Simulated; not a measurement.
Geometry optimisation: input, command and trajectory.

```yaml
crystal:
  lattice:
    - [3.0944710173, 1.7865936749, 4.9666109846]
    - [-3.0944710173, 1.7865936749, 4.9666109846]
    - [0.0, -3.5731873497, 4.9666109846]
  atoms:
    - { symbol: Ba, position: [0.25206, 0.25206, 0.25206] }
    - { symbol: Ba, position: [0.74794, 0.74794, 0.74794] }
    - { symbol: Sr, position: [0.0, 0.0, 0.0] }
    - { symbol: Te, position: [0.5, 0.5, 0.5] }
    - { symbol: O, position: [0.328441, 0.717506, 0.22634] }
    - { symbol: O, position: [0.717506, 0.22634, 0.328441] }
    - { symbol: O, position: [0.22634, 0.328441, 0.717506] }
    - { symbol: O, position: [0.671559, 0.282494, 0.77366] }
    - { symbol: O, position: [0.77366, 0.671559, 0.282494] }
    - { symbol: O, position: [0.282494, 0.77366, 0.671559] }
basis:
  ecutwfc: 500
kpoints:
  mp_grid: { grid: [3, 3, 3] }
hamiltonian:
  xc: r2scan
scf:
  occupations: { method: gaussian, width: 0.1 }
  lower_state_search: "off"
output:
  forces: true
  stress: true
  eigenvalues: true
relax:
  adjacent_minimum: "off"
  f_tol: 0.04
  max_steps: 70
  cell: { stress_tol: 0.4 }
```

```bash
dft run input.yaml --threads 1 --pin off --max-ram 2560MiB --backend cpu --events-out ev --progress --plain --runs-dir out
```

Computed with DFT r2SCAN, scalar-relativistic, plane waves, PAW.

Of 6 frames 6 are shown, positions in Å and forces in eV/Å; the SCF threshold varies from step to step. Steps run on the plane waves of an earlier cell, with a Pulay correction in the pressure. The basis is chosen afresh for the last frame, the zero of the energies, and at times for earlier ones too; energy and pressure can step there, also at an unchanged geometry. Where two frames share a geometry here, they differ by under 2 meV/atom and 0.3 GPa. The mark taken_back stands on steps that the optimiser undid.

```xyz
10
Lattice="3.0945 1.7866 4.9666 -3.0945 1.7866 4.9666 0.0000 -3.5732 4.9666" Properties=species:S:1:pos:R:3:forces:R:3 pbc="T T T" step=1 free_energy_over_end_meV_per_atom=8.53 pressure_GPa=-4.24
Ba    0.0000    0.0000    3.7557    0.0000    0.0000    0.0112
Ba    0.0000    0.0000   11.1442    0.0000    0.0000   -0.0112
Sr    0.0000    0.0000    0.0000    0.0000    0.0000    0.0000
Te    0.0000    0.0000    7.4499    0.0000    0.0000    0.0000
O    -1.2040    1.0599    6.3190    0.2677   -0.2314    0.2437
O     1.5199    0.5127    6.3190   -0.3343   -0.1162    0.2437
O    -0.3159   -1.5726    6.3190    0.0665    0.3476    0.2437
O     1.2040   -1.0599    8.5809   -0.2677    0.2314   -0.2437
O     0.3159    1.5726    8.5809   -0.0665   -0.3476   -0.2437
O    -1.5199   -0.5127    8.5809    0.3343    0.1162   -0.2437
10
Lattice="3.0312 1.7501 4.8514 -3.0312 1.7501 4.8514 0.0000 -3.5001 4.8514" Properties=species:S:1:pos:R:3:forces:R:3 pbc="T T T" step=2 free_energy_over_end_meV_per_atom=6.42 pressure_GPa=2.87
Ba    0.0000    0.0000    3.6706    0.0000    0.0000   -0.0621
Ba    0.0000    0.0000   10.8835    0.0000    0.0000    0.0621
Sr    0.0000    0.0000    0.0000    0.0000    0.0000    0.0000
Te    0.0000    0.0000    7.2771    0.0000    0.0000    0.0000
O    -1.1799    1.0552    6.1612    0.2168   -0.2281    0.2318
O     1.5038    0.4943    6.1612   -0.3059   -0.0737    0.2318
O    -0.3238   -1.5494    6.1612    0.0892    0.3018    0.2318
O     1.1799   -1.0552    8.3930   -0.2168    0.2281   -0.2318
O     0.3238    1.5494    8.3930   -0.0892   -0.3018   -0.2318
O    -1.5038   -0.4943    8.3930    0.3059    0.0737   -0.2318
10
Lattice="3.0607 1.7671 4.9098 -3.0607 1.7671 4.9098 0.0000 -3.5341 4.9098" Properties=species:S:1:pos:R:3:forces:R:3 pbc="T T T" step=3 free_energy_over_end_meV_per_atom=0.03 pressure_GPa=-0.32
Ba    0.0000    0.0000    3.6965    0.0000    0.0000    0.0560
Ba    0.0000    0.0000   11.0330    0.0000    0.0000   -0.0560
Sr    0.0000    0.0000    0.0000    0.0000    0.0000    0.0000
Te    0.0000    0.0000    7.3648    0.0000    0.0000    0.0000
O    -1.1895    1.0445    6.2473    0.0233   -0.0428    0.0611
O     1.4993    0.5079    6.2473   -0.0487    0.0012    0.0611
O    -0.3098   -1.5524    6.2473    0.0254    0.0416    0.0611
O     1.1895   -1.0445    8.4822   -0.0233    0.0428   -0.0611
O     0.3098    1.5524    8.4822   -0.0254   -0.0416   -0.0611
O    -1.4993   -0.5079    8.4822    0.0487   -0.0012   -0.0611
10
Lattice="3.0555 1.7641 4.9308 -3.0555 1.7641 4.9308 0.0000 -3.5282 4.9308" Properties=species:S:1:pos:R:3:forces:R:3 pbc="T T T" step=4 free_energy_over_end_meV_per_atom=0.58 pressure_GPa=-0.19 taken_back
Ba    0.0000    0.0000    3.7515    0.0000    0.0000   -0.1573
Ba    0.0000    0.0000   11.0408    0.0000    0.0000    0.1573
Sr    0.0000    0.0000    0.0000    0.0000    0.0000    0.0000
Te    0.0000    0.0000    7.3962    0.0000    0.0000    0.0000
O    -1.1955    1.0403    6.2858    0.0237   -0.0366   -0.0709
O     1.4986    0.5152    6.2858   -0.0436   -0.0023   -0.0709
O    -0.3032   -1.5554    6.2858    0.0198    0.0389   -0.0709
O     1.1955   -1.0403    8.5065   -0.0237    0.0366    0.0709
O     0.3032    1.5554    8.5065   -0.0198   -0.0389    0.0709
O    -1.4986   -0.5152    8.5065    0.0436    0.0023    0.0709
10
Lattice="3.0574 1.7652 4.9124 -3.0574 1.7652 4.9124 0.0000 -3.5304 4.9124" Properties=species:S:1:pos:R:3:forces:R:3 pbc="T T T" step=5 free_energy_over_end_meV_per_atom=-0.21 pressure_GPa=0.00
Ba    0.0000    0.0000    3.7082    0.0000    0.0000   -0.0006
Ba    0.0000    0.0000   11.0290    0.0000    0.0000    0.0006
Sr    0.0000    0.0000    0.0000    0.0000    0.0000    0.0000
Te    0.0000    0.0000    7.3686    0.0000    0.0000    0.0000
O    -1.1960    1.0336    6.2542   -0.0045   -0.0014   -0.0012
O     1.4931    0.5190    6.2542    0.0010    0.0046   -0.0012
O    -0.2971   -1.5526    6.2542    0.0035   -0.0032   -0.0012
O     1.1960   -1.0336    8.4829    0.0045    0.0014    0.0012
O     0.2971    1.5526    8.4829   -0.0035    0.0032    0.0012
O    -1.4931   -0.5190    8.4829   -0.0010   -0.0046    0.0012
10
Lattice="3.0574 1.7652 4.9124 -3.0574 1.7652 4.9124 0.0000 -3.5304 4.9124" Properties=species:S:1:pos:R:3:forces:R:3 pbc="T T T" step=6 free_energy_over_end_meV_per_atom=0.00 pressure_GPa=0.02
Ba    0.0000    0.0000    3.7082    0.0000    0.0000   -0.0006
Ba    0.0000    0.0000   11.0290    0.0000    0.0000    0.0006
Sr    0.0000    0.0000    0.0000    0.0000    0.0000    0.0000
Te    0.0000    0.0000    7.3686    0.0000    0.0000    0.0000
O    -1.1960    1.0336    6.2542   -0.0048   -0.0012   -0.0014
O     1.4931    0.5190    6.2542    0.0013    0.0047   -0.0014
O    -0.2971   -1.5526    6.2542    0.0034   -0.0035   -0.0014
O     1.1960   -1.0336    8.4829    0.0048    0.0012    0.0014
O     0.2971    1.5526    8.4829   -0.0034    0.0035    0.0014
O    -1.4931   -0.5190    8.4829   -0.0013   -0.0047    0.0014
```

The run took 39 s on 1 thread of Intel(R) Xeon(R) 6975P-C (Granite Rapids) (shared host), peak memory 0.91 GiB.

The k mesh is coarse.